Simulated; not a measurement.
# GaAs (Imm2): settings compared

Aim: see how the results for GaAs move with the level of theory and the settings. Levels: PBE, PBEsol. Tasks: elastic constants, phonons.

Everything below comes from runs of the program. Logs are shortened: lines on timing, memory, paths and dates and some standing lists are left out, and cuts for length are marked.

### 1 Starting point

Symmetry: Imm2, No. 44, orthorhombic system. Conventional cell: a = 4.956 Å, b = 5.263 Å, c = 2.970 Å, α = 90.00°, β = 90.00°, γ = 90.00°. Around As (site symmetry mm2) lie 4 Ga at 2.67 to 2.69 Å and 2 As at 2.97 Å. Ga (site symmetry mm2) is surrounded by 4 As at 2.67 to 2.69 Å and 2 Ga at 2.97 Å.

Measurements of this composition are mostly on another form, of space group No. 216.

### 2 Elastic constants, PBE

File input.yaml:

```yaml
crystal:
  lattice:
    - [-2.47805, 2.631704, 1.484833]
    - [2.47805, -2.631704, 1.484833]
    - [2.47805, 2.631704, -1.484833]
  atoms:
    - { symbol: As, position: [0.952416, 0.952416, 0.0] }
    - { symbol: Ga, position: [0.602063, 0.102063, 0.5] }
hamiltonian:
  xc: pbe
  pseudopotentials: { kind: paw }
kpoints:
  mp_grid: { grid: [7, 7, 7] }
scf:
  occupations: { method: fermi_dirac, width: 0.05 }
output:
  forces: true
  stress: true
elastic:
  mode: relaxed_ion
  stencil: two_point
```

Potentials or basis: built-in PAW.

Started as:

```bash
$ dft run input.yaml --threads 2 --pin off --max-ram 5632MiB --backend cpu --events-out ev --progress --plain --runs-dir out
```

Log:

```text
Warning: RAYON_NUM_THREADS=2 ignored (pool sized by the plan → 2); use --threads N
Engine: dft, x86_64-unknown-linux-gnu
Pseudopotentials: kind: paw
Pseudopotential: As, paw, valence charge 15, recommended cutoff 420 eV (normal), As.paw
Pseudopotential: Ga, paw, valence charge 13, recommended cutoff 420 eV (normal), Ga.paw
Functional definition: PBE
  parameter kappa = 0.804
  parameter beta = 0.06672455060314922
  exchange = pbe_x(kappa = kappa, mu = beta*pi^2/3)
  correlation = pbe_c(beta = beta)
Crystal: 2 atoms, lattice volume = 38.733 Å³
Basis set: ecut = 420 eV, 777 PW (Γ), exchange–correlation on 54×54×54 points (8 copies of the dense FFT grid, shifted against one another)
Bands: 18, of which v1, the nominal top of the filled ones, is band 14 counted from 1 (13 counted from 0)
Symmetry: 4 space group operations
Space group: Imm2 (ITA 44), of the structure as read, at distance tolerance 3.4e-5 Å
k-points: 64 of 343 (time reversal used)
Non-local potential: As, projectors of the file, l = 0: 2, l = 1: 2, l = 2: 3, l = 3: 1
Non-local potential: Ga, projectors of the file, l = 0: 2, l = 1: 2, l = 2: 3, l = 3: 1
PAW form: soft (Blöchl's): semilocal exchange-correlation on the pseudo side does not see the compensation charge
PAW one-centre angular grid: As, 590 points (default); XC on 64 Gauss nodes
PAW one-centre angular grid: Ga, 590 points (default); XC on 64 Gauss nodes
Initial density: superposition of atomic densities (neutral atoms: chi_scale 0, normalization atom), corrected by the library's trained network
Initial wavefunctions: pseudopotential atomic-orbital guess
Functional: x = pbe(κ = 0.804, μ = 0.2195149727645171), c = pbe(β = 0.06672455060314922)
SCF iter   1: F=—  HF=-8639.191444 eV  |F-HF|=—  |Δ(HF+E_count)|=         —  Δρ=2.05e-3  dr2=2.17e-3  ethr=1.77e-3  ⟨swp⟩=5.5  Hψ=5339  notcnv=0
preconditioner: auto → Kerker (q_TF=auto, 2.585 Å⁻¹)  [metal: Δε(μ)=0.109 eV  Ē_g=15.137 eV  σ=0.050 eV  W_gap=0.43  n_scr=16 (ndim 8)  ℏωp=25.3 eV  f_vac=0.000  D(μ)=0.38/eV (n_scr^D=0)]
SCF iter   2: F=—  HF=-8639.190719 eV  |F-HF|=—  |Δ(HF+E_count)|=   7.25e-4  Δρ=1.34e-3  dr2=8.48e-4  ethr=7.75e-6  ⟨swp⟩=1.4  Hψ=1725  notcnv=0
SCF iter   3: F=—  HF=-8639.190629 eV  |F-HF|=—  |Δ(HF+E_count)|=   8.93e-5  Δρ=5.17e-4  dr2=8.38e-5  ethr=3.03e-6  ⟨swp⟩=2.0  Hψ=1716  notcnv=0
SCF iter   4: F=—  HF=-8639.190557 eV  |F-HF|=—  |Δ(HF+E_count)|=   7.24e-5  Δρ=1.91e-4  dr2=7.75e-6  ethr=2.99e-7  ⟨swp⟩=2.0  Hψ=1736  notcnv=0
SCF iter   5: F=—  HF=-8639.190552 eV  |F-HF|=—  |Δ(HF+E_count)|=   4.77e-6  Δρ=4.15e-5  dr2=7.41e-7  ethr=2.77e-8  ⟨swp⟩=2.0  Hψ=1683  notcnv=0
SCF iter   6: F=—  HF=-8639.190553 eV  |F-HF|=—  |Δ(HF+E_count)|=   6.89e-7  Δρ=1.25e-5  dr2=6.39e-8  ethr=2.65e-9  ⟨swp⟩=2.0  Hψ=1727  notcnv=0
SCF iter   7: F=—  HF=-8639.190553 eV  |F-HF|=—  |Δ(HF+E_count)|=   2.21e-8  Δρ=1.13e-5  dr2=2.55e-8  ethr=2.28e-10  ⟨swp⟩=2.0  Hψ=2048  notcnv=0
SCF iter   8: F=—  HF=-8639.190553 eV  |F-HF|=—  |Δ(HF+E_count)|=   2.21e-8  Δρ=1.79e-6  dr2=9.78e-10  ethr=9.10e-11  ⟨swp⟩=2.0  Hψ=2030  notcnv=0
SCF iter   9: F=—  HF=-8639.190553 eV  |F-HF|=—  |Δ(HF+E_count)|=  3.27e-10  Δρ=5.62e-7  dr2=5.74e-11  ethr=3.49e-12  ⟨swp⟩=2.0  Hψ=2046  notcnv=0
SCF iter  10: F=—  HF=-8639.190553 eV  |F-HF|=—  |Δ(HF+E_count)|=  9.09e-12  Δρ=7.57e-8  dr2=2.07e-12  ethr=2.05e-13 (applied; sched 1.00e-12)  ⟨swp⟩=2.0  Hψ=2047  notcnv=0  defer=1
SCF iter  11: F=—  HF=-8639.190553 eV  |F-HF|=—  |Δ(HF+E_count)|=  1.82e-12  Δρ=1.88e-8  dr2=1.45e-13  ethr=7.39e-15 (applied; sched 1.00e-12)  ⟨swp⟩=2.0  Hψ=1729  notcnv=0  defer=2
SCF iter  12: F=-8639.190553 eV  HF=-8639.190553 eV  |F-HF|=1.82e-12  |Δ(HF+E_count)|=  1.82e-12  Δρ=3.71e-9  dr2=6.22e-15  ethr=1.00e-12  ⟨swp⟩=4.2  Hψ=4129  notcnv=0
SCF 1 converged in 12 iterations: F = -8639.190553 eV  dr2 = 6.22e-15
relax step   1: F+E_penalty+E_count = -8639.19055288 eV  Δ(F+E_penalty+E_count) = +0.000e0 eV  max|allowed force component| = 8.165e-3 eV/Å  Δτ_max = 0.0000 Å  (12 SCF iters, accepted)
Initial density: handed on by an earlier stage of this run
Initial wavefunctions: pseudopotential atomic-orbital guess (no wavefunctions were taken with the density)
iter 1 solved again at ethr=3.05e-4 eV; its pass at ethr=3.10e-3 eV (dr2=8.55e-2 eV) is discarded
SCF iter   1: F=—  HF=-8639.227502 eV  |F-HF|=—  |Δ(HF+E_count)|=         —  Δρ=2.17e-2  dr2=8.59e-2  ethr=3.05e-4  ⟨swp⟩=1.0  Hψ=6759  notcnv=0
preconditioner: auto → Kerker (q_TF=auto, 2.585 Å⁻¹)  [metal: Δε(μ)=0.056 eV  Ē_g=15.117 eV  σ=0.050 eV  W_gap=0.25  n_scr=16 (ndim 8)  ℏωp=25.3 eV  f_vac=0.000  D(μ)=0.41/eV (n_scr^D=0)]
SCF iter   2: F=—  HF=-8639.198639 eV  |F-HF|=—  |Δ(HF+E_count)|=   2.89e-2  Δρ=1.09e-2  dr2=2.29e-2  ethr=3.05e-4  ⟨swp⟩=2.5  Hψ=1721  notcnv=0
SCF iter   3: F=—  HF=-8639.190294 eV  |F-HF|=—  |Δ(HF+E_count)|=   8.35e-3  Δρ=4.71e-4  dr2=4.50e-5  ethr=8.19e-5  ⟨swp⟩=2.0  Hψ=2305  notcnv=0
SCF iter   4: F=—  HF=-8639.190582 eV  |F-HF|=—  |Δ(HF+E_count)|=   2.88e-4  Δρ=1.12e-4  dr2=4.29e-6  ethr=1.61e-7  ⟨swp⟩=2.0  Hψ=2151  notcnv=0
SCF iter   5: F=—  HF=-8639.190581 eV  |F-HF|=—  |Δ(HF+E_count)|=   6.25e-7  Δρ=4.10e-5  dr2=7.36e-7  ethr=1.53e-8  ⟨swp⟩=2.0  Hψ=2031  notcnv=0
SCF iter   6: F=—  HF=-8639.190582 eV  |F-HF|=—  |Δ(HF+E_count)|=   8.39e-7  Δρ=2.02e-5  dr2=1.68e-7  ethr=2.63e-9  ⟨swp⟩=2.0  Hψ=2049  notcnv=0
[... 472 lines left out ...]
  E_kinetic    = 217.239510
  E_local      = -3344.861289  (includes V_loc(G=0)·N_el)
  E_nonlocal   = -247.449122
  E_hartree    = 1717.306901
  E_xc         = -148.386758
  E_vxc        = -137.189151  (∫ρ·V_xc dr)
  E_paw        = -3821.688260  (= ΣΔE_a)
  E_vpaw       = -175.342677  (= ΣTr[D̂ρ^β])
  E_aug_tail   = -0.000102  (compensation charges beyond the density's cutoff)
  E_ewald      = -3011.348303
  E_smearing   = -0.003181  (= −TS)
  E_closure    = -0.000000  (closes the sum)
  Σ components = -8639.190606   (vs F -8639.190606, Δ=0.00e0)
--- Forces (eV/Å), atoms counted from 1 ---
  atom   1  As     0.00000000    -0.00000000    -0.00000195
  atom   2  Ga     0.00000000     0.00000000     0.00000195
  max |Σ_I F_I| component: 2.75e-9 eV/Å
--- Stress (GPa, compression-positive) ---
        2.657747       0.000000      -0.000000
        0.000000       1.378817      -0.000000
       -0.000000      -0.000000      -4.048909
  P = ⅓ Tr σ = -0.0041 GPa (-0.041 kbar)
--- Band table (eV; the first three rows and the last of 64) ---
  k-point 0: bands = ["-25.2335", "-25.1975", "-25.1821", "-25.1387", "-25.1365", "-4.3946", "-4.2473", "-4.2378", "-4.2083", "-4.1873", "-2.8287", "7.5796", "8.2947", "8.6727", "14.5959", "14.8368", "18.2233", "19.2304"]
  k-point 1: bands = ["-25.2335", "-25.1975", "-25.1820", "-25.1388", "-25.1361", "-4.3896", "-4.2445", "-4.2426", "-4.2082", "-4.1862", "-2.6432", "5.7283", "8.7162", "9.9369", "14.6677", "15.5076", "16.9619", "18.2527"]
  k-point 2: bands = ["-25.2335", "-25.1973", "-25.1819", "-25.1390", "-25.1354", "-4.3810", "-4.2584", "-4.2330", "-4.2091", "-4.1825", "-2.1228", "3.6659", "9.3140", "11.2728", "14.1186", "15.0759", "16.1498", "18.7426"]
  k-point 63: bands = ["-25.2335", "-25.1968", "-25.1813", "-25.1402", "-25.1330", "-4.4161", "-4.3761", "-4.1981", "-4.1902", "-4.1753", "-0.2645", "3.8660", "5.0738", "6.5689", "13.4890", "16.8891", "20.8601", "20.9228"]
--- Elastic constants: 6 strain directions × 2 members + reference (group order 4) ---
  dense FFT box of the reference and of every strained cell: 27×27×27
  strains applied: 11, 22, 33, 23, 13, 12; error gains: componentwise 1.00 (the most a stress slope's error grows in a printed constant), spectral 1.00 (1 for all six strains in a standard setting)
  reference relaxed by the batch: 4 steps; max|allowed force component| 8.17e-3 eV/Å at the deck's positions, 1.94e-6 at the last accepted step, 1.95e-6 by the solve of record
  largest displacement 6.4e-3 Å; the constants are those of the deck's cell at these positions:
  atoms:
    - { symbol: As, position: [0.9502479265251401, 0.9502479265251401, -6.790391289084087e-20] }
    - { symbol: Ga, position: [0.6042310734748598, 0.1042310734748599, 0.49999999999999994] }
  C = ∂σ_k/∂η_j (tension-positive GPa; Voigt order 11 22 33 23 13 12):
       113.490     48.755     59.651     -0.000     -0.000     -0.000
        47.416    163.576     28.510     -0.000     -0.000     -0.000
        52.970     23.075     64.675      0.000      0.000      0.000
         0.000      0.000      0.000     46.450     -0.000      0.000
         0.000     -0.000     -0.000     -0.000     33.532      0.000
        -0.000      0.000     -0.000     -0.000     -0.000     71.298
  reference stress σ⁰ (GPa):     -2.658     -1.379      4.049      0.000      0.000     -0.000
  C* (energy form; C + prestress term) asymmetry max|C*_kj − C*_jk| = 5.971e-2 GPa — a small one proves nothing (zero by symmetry where the batch's group is 432, −43m or m−3m); a large one is finite-difference/SCF noise where every solve meets its electron count
  moduli (Voigt/Reuss/Hill, GPa): K = 66.90/56.07/61.49   G = 44.36/32.22/38.29   E = 95.12   ν = 0.242
  mechanically stable: yes (min eigenvalue of sym C = 27.50 GPa)
  strain η (Voigt 11):  stress-route row diagonal C_11 = 113.49 GPa, energy-path curvature d²(F+E_count+ΔE)/dδ²/Ω₀ = 113.42 GPa
         δ    σ_11 (GPa)             F (eV)   n_scf  n_hpsi   n_pw
    -2.000e-3      -2.8793       -8639.1892686       4   14881    777   relax 2 steps, max|allowed force component| 2.00e-5 eV/Å
     2.000e-3      -2.4253       -8639.1918340       4   14754    777   relax 2 steps, max|allowed force component| 4.51e-5 eV/Å
  strain η (Voigt 22):  stress-route row diagonal C_22 = 163.58 GPa, energy-path curvature d²(F+E_count+ΔE)/dδ²/Ω₀ = 163.56 GPa
         δ    σ_22 (GPa)             F (eV)   n_scf  n_hpsi   n_pw
    -2.000e-3      -1.7064       -8639.1898639       4   14683    767   relax 2 steps, max|allowed force component| 3.14e-5 eV/Å
     2.000e-3      -1.0521       -8639.1911945       4   14770    777   relax 3 steps, max|allowed force component| 5.20e-7 eV/Å
  strain η (Voigt 33):  stress-route row diagonal C_33 = 64.67 GPa, energy-path curvature d²(F+E_count+ΔE)/dδ²/Ω₀ = 64.58 GPa
         δ    σ_33 (GPa)             F (eV)   n_scf  n_hpsi   n_pw
    -2.000e-3       3.9121       -8639.1925321       4   14776    773   relax 2 steps, max|allowed force component| 1.04e-5 eV/Å
     2.000e-3       4.1708       -8639.1886185       4   14792    777   relax 2 steps, max|allowed force component| 2.00e-5 eV/Å
  strain η (Voigt 23):  stress-route row diagonal C_44 = 46.45 GPa, energy-path curvature d²(F+E_count+ΔE)/dδ²/Ω₀ = 45.59 GPa
         δ    σ_23 (GPa)             F (eV)   n_scf  n_hpsi   n_pw
    -2.000e-3      -0.0929       -8639.1905842       4   22944    775   relax 3 steps, max|allowed force component| 6.16e-7 eV/Å
     2.000e-3       0.0929       -8639.1905842       4   23056    775   relax 2 steps, max|allowed force component| 2.05e-6 eV/Å
  strain η (Voigt 13):  stress-route row diagonal C_55 = 33.53 GPa, energy-path curvature d²(F+E_count+ΔE)/dδ²/Ω₀ = 33.05 GPa
         δ    σ_13 (GPa)             F (eV)   n_scf  n_hpsi   n_pw
    -2.000e-3      -0.0671       -8639.1905902       4   23163    777   relax 4 steps, max|allowed force component| 6.48e-7 eV/Å
     2.000e-3       0.0671       -8639.1905902       4   23058    777   relax 2 steps, max|allowed force component| 1.19e-5 eV/Å
  strain η (Voigt 12):  stress-route row diagonal C_66 = 71.30 GPa, energy-path curvature d²(F+E_count+ΔE)/dδ²/Ω₀ = 72.10 GPa
         δ    σ_12 (GPa)             F (eV)   n_scf  n_hpsi   n_pw
    -2.000e-3      -0.1426       -8639.1905715       4   22978    773   relax 1 steps, max|allowed force component| 5.43e-6 eV/Å
     2.000e-3       0.1426       -8639.1905715       4   23037    773   relax 1 steps, max|allowed force component| 5.43e-6 eV/Å
```

Run time: 2 min. Hardware: 2 threads of AMD EPYC 7R43 (Zen 3), shared host; peak memory 0.45 GiB.

What came out:

```yaml
Free_energy: -8639.1906 eV
Pressure: 0.0 GPa
Band_gap_on_the_k_mesh: none (metal or under the smearing width)
Voigt_bulk_modulus: 67 GPa
```

Elastic tensor in Voigt notation (GPa, in the Cartesian axes of the cell as first typed):
```
113  49  60   0   0   0
 47 164  29   0   0   0
 53  23  65   0   0   0
  0   0   0  46   0   0
  0   0   0   0  34   0
  0   0   0   0   0  71
```

Caveat: elastic constants of metals need much finer meshes, so these are rough.

(Part 1 of 2 ends here.)
